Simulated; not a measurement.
A plane-wave DFT run (scalar-relativistic PAW potentials unless the input names others): input and command.

```yaml
crystal:
  lattice:
    - [4.2066973624, 0.0, 0.0]
    - [0.0, 4.2066973624, 0.0]
    - [0.0, 0.0, 2.8890906726]
  atoms:
    - { symbol: Al, position: [0.5, 0.0, 0.5] }
    - { symbol: Al, position: [0.0, 0.5, 0.5] }
    - { symbol: Cu, position: [0.0, 0.0, 0.0] }
basis:
  ecutwfc: 420
kpoints:
  mp_grid: { grid: [12, 12, 16] }
hamiltonian:
  xc: pbesol
  hubbard: { sites: [{ species: Cu, l: d, u_eff: 40.0 }] }
scf:
  occupations: { method: gaussian, width: 0.15 }
  max_iter: 80
output:
  forces: true
  eigenvalues: true
  stress: true
```

```bash
dft run input.yaml --threads 2 --pin off --max-ram 5120MiB --backend cpu --events-out ev --progress --plain --runs-dir out
```

Abridged log:
```
Basis set: ecut = 420 eV, 981 PW (Γ), exchange–correlation on 60×60×40 points (8 copies of the dense FFT grid, shifted against one another)
Bands: 17, of which v1, the nominal top of the filled ones, is band 13 counted from 1 (12 counted from 0)
Symmetry: 16 space group operations
k-points: 252 of 2304
SCF iter   1: F=—  HF=-7635.551836 eV  |F-HF|=—  |Δ(HF+E_count)|=         —  Δρ=2.92e-2  dr2=4.60e-1  ethr=1.83e-3  ⟨swp⟩=1.0  Hψ=26430  notcnv=0
SCF iter   2: F=—  HF=-7635.457951 eV  |F-HF|=—  |Δ(HF+E_count)|=   9.39e-2  Δρ=1.67e-2  dr2=1.87e-1  ethr=1.83e-3  ⟨swp⟩=2.0  Hψ=5004  notcnv=0
SCF iter   3: F=—  HF=-7635.400765 eV  |F-HF|=—  |Δ(HF+E_count)|=   5.72e-2  Δρ=8.63e-3  dr2=2.62e-2  ethr=7.48e-4  ⟨swp⟩=2.0  Hψ=7547  notcnv=0
SCF iter   4: F=—  HF=-7635.381276 eV  |F-HF|=—  |Δ(HF+E_count)|=   1.95e-2  Δρ=3.22e-3  dr2=5.88e-3  ethr=1.05e-4  ⟨swp⟩=2.0  Hψ=8570  notcnv=0
SCF iter   5: F=—  HF=-7635.379313 eV  |F-HF|=—  |Δ(HF+E_count)|=   1.96e-3  Δρ=4.44e-4  dr2=2.17e-4  ethr=2.35e-5  ⟨swp⟩=2.6  Hψ=6313  notcnv=0
SCF iter   6: F=—  HF=-7635.379301 eV  |F-HF|=—  |Δ(HF+E_count)|=   1.15e-5  Δρ=1.30e-4  dr2=1.03e-5  ethr=8.67e-7  ⟨swp⟩=2.0  Hψ=6507  notcnv=0
SCF iter   7: F=—  HF=-7635.379308 eV  |F-HF|=—  |Δ(HF+E_count)|=   6.41e-6  Δρ=4.26e-5  dr2=1.56e-6  ethr=4.13e-8  ⟨swp⟩=1.5  Hψ=4778  notcnv=0
SCF iter   8: F=—  HF=-7635.379308 eV  |F-HF|=—  |Δ(HF+E_count)|=   2.98e-8  Δρ=1.03e-5  dr2=1.22e-7  ethr=6.26e-9  ⟨swp⟩=1.7  Hψ=4609  notcnv=0
SCF iter   9: F=-7635.379308 eV  HF=-7635.379308 eV  |F-HF|=3.63e-10  |Δ(HF+E_count)|=   2.19e-8  Δρ=1.97e-6  dr2=2.08e-9  ethr=4.00e-10  ⟨swp⟩=4.1  Hψ=12671  notcnv=0
the search or the solves at the SCF's close seem to have found levels that the self-consistency loop had missed (the run counts 3). By its estimate they hold under 1e-12 electrons; where the run keeps them, the occupations were computed again with them
SCF 1 converged in 9 iterations: F = -7635.379308 eV  dr2 = 2.08e-9
SCF converged after 9 iterations
Free energy (F): -7635.379308 eV
Harris-Foulkes:  -7635.379308 eV  (|F-HF|=3.63e-10)
Internal energy: -7635.370035 eV  (E = F + TS)
E sigma→0 (E₀):  -7635.374671 eV
Entropy (-TS):   -0.009273 eV (-3.091 meV/atom)
Fermi energy:    8.338749 eV
--- Forces (eV/Å), atoms counted from 1 ---
  atom   1  Al     0.00000000     0.00000000     0.00000000
  atom   2  Al     0.00000000     0.00000000     0.00000000
  atom   3  Cu     0.00000000     0.00000000     0.00000000
--- Stress (GPa, compression-positive) ---
        0.983090       0.000000       0.000000
        0.000000       0.983090       0.000000
        0.000000       0.000000       1.863411
  P = ⅓ Tr σ = 1.2765 GPa (12.765 kbar)
Occupation matrices written to <dir>
```

Find the fault.

The fault is an enormous or negative U (hamiltonian.hubbard: not typed → {"sites": [{"species": "Cu", "l": "d", "u_eff": 40.0}]}, the first being the value of the sound run). Setting it back cures it. The run converged all the same, with an energy at zero smearing 836 meV/atom above the reference's (the Hamiltonian itself differs), pressure 1.28 GPa, largest force 0.000 eV/Å, no gap on the mesh, so convergence alone doesn't show that an input is right. A reference run from the same start on usual settings converged with pressure -6.04 GPa, largest force 0.000 eV/Å, no gap on the mesh.

It took 11 s on 2 threads of Arm Neoverse V1, on a shared host, peak memory 0.58 GiB.